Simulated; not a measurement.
**What settings do to one calculation: Mg started on a Ga site next to an O vacancy in spinel ZnGa2O4, 13 atoms, charge 0**

unnamed code (PAW, plane waves), atoms fixed. The base input:

```yaml
crystal:
  lattice:
    - [0.000000, 4.170008, 4.170008]
    - [4.170008, 0.000000, 4.170008]
    - [4.170008, 4.170008, 0.000000]
  atoms:
    - { symbol: Zn, position: [0.148921, 0.111192, 0.101744], spin: 0.333 }
    - { symbol: Zn, position: [0.897289, 0.884657, 0.855375] }
    - { symbol: Mg, position: [0.503804, 0.504998, 0.496779], spin: 0.333 }
    - { symbol: Ga, position: [0.461356, 0.483318, 0.027087] }
    - { symbol: Ga, position: [0.498158, 0.035783, 0.485504], spin: 0.333 }
    - { symbol: Ga, position: [0.949109, 0.525691, 0.523092], spin: 0.333 }
    - { symbol: O, position: [0.245211, 0.268694, 0.262816] }
    - { symbol: O, position: [0.273149, 0.729904, 0.256927], spin: 0.333 }
    - { symbol: O, position: [0.701802, 0.288976, 0.217776], spin: 0.333 }
    - { symbol: O, position: [0.720036, 0.767243, 0.266799], spin: 0.333 }
    - { symbol: O, position: [0.742736, 0.730442, 0.762793] }
    - { symbol: O, position: [0.741748, 0.299955, 0.710805], spin: 0.333 }
    - { symbol: O, position: [0.299238, 0.736208, 0.729159], spin: 0.333 }
kpoints:
  mp_grid: { grid: [2, 2, 2], shift: [0.5, 0.5, 0.5] }
hamiltonian:
  xc: pbesol
magnetization:
  spin_polarized: true
scf:
  occupations: { method: fermi_dirac, width: 0.01 }
output:
  forces: true
  eigenvalues: true
  stress: true
  populations: true
  write_density: true
  write_potential: true
  elf: true
  volumetric_format: npy
```

Command:

```sh
dft run in.yaml --threads 8 --pin off --max-ram 13300MiB --runs-dir r --events-out ev --progress --plain
```

It converged in 17 iterations and 4.3 s of wall time on 8 threads of a Neoverse-V1 processor, on a host shared with other runs; peak host memory 0.72 GiB; largest force component 3.43 eV/Å, pressure 3.76 GPa. The cutoff was the default, 420 eV. The base isn't a converged reference: it has few k points, and its atoms are unrelaxed. Each run below changes the keys shown and caps the iterations.

```csv
run,changed,ending,iterations,free energy less the base (meV per atom),rms change of forces (eV/Å),change of pressure (GPa),"wall time (s, shared host)"
1,"mixing beta 0.03, dispersion rvv10, ecutwfc 240 eV, max_iter 50",refused,–,–,–,–,–
3,"ecutrho_ratio 1, max_iter 70",converged,15,-822.1,0.500,32.56,3.1 CPU
4,"n_extra_bands 1, dr2_threshold 1e-12, max_iter 60",converged,24,0.0,0.000,0.00,4.6 CPU
5,"ecutwfc 240 eV, max_iter 60",converged,16,1971.2,0.927,5.47,2 CPU
6,"width 0.03 eV, max_iter 50",converged,17,-0.3,0.013,0.00,4.1 CPU
```

Runs lost to time or memory, or doubtful for a known weakness of the program, are left out.

Task: Which changes leave the result alone, and which of the same physical model moves the forces most?

Result: The forces move by under 0.002 eV/Å in run 4. Run 5 (ecutwfc 240 eV, max_iter 60) moves them most among the runs with the same functional, charge and dispersion term, by 0.927 eV/Å.

Task: Why did some runs give no result?

Result: - run 1: inconsistent input (hamiltonian.dispersion, hamiltonian.xc): `dispersion: rvv10` has no transferable b for PBE exchange — Sabatini et al. (2013) fitted b=6.3 to rPW86, and the PBE refits of Peng & Perdew (2017) are task-dependent (b=6.6 S22 / b=10.0 layered). …
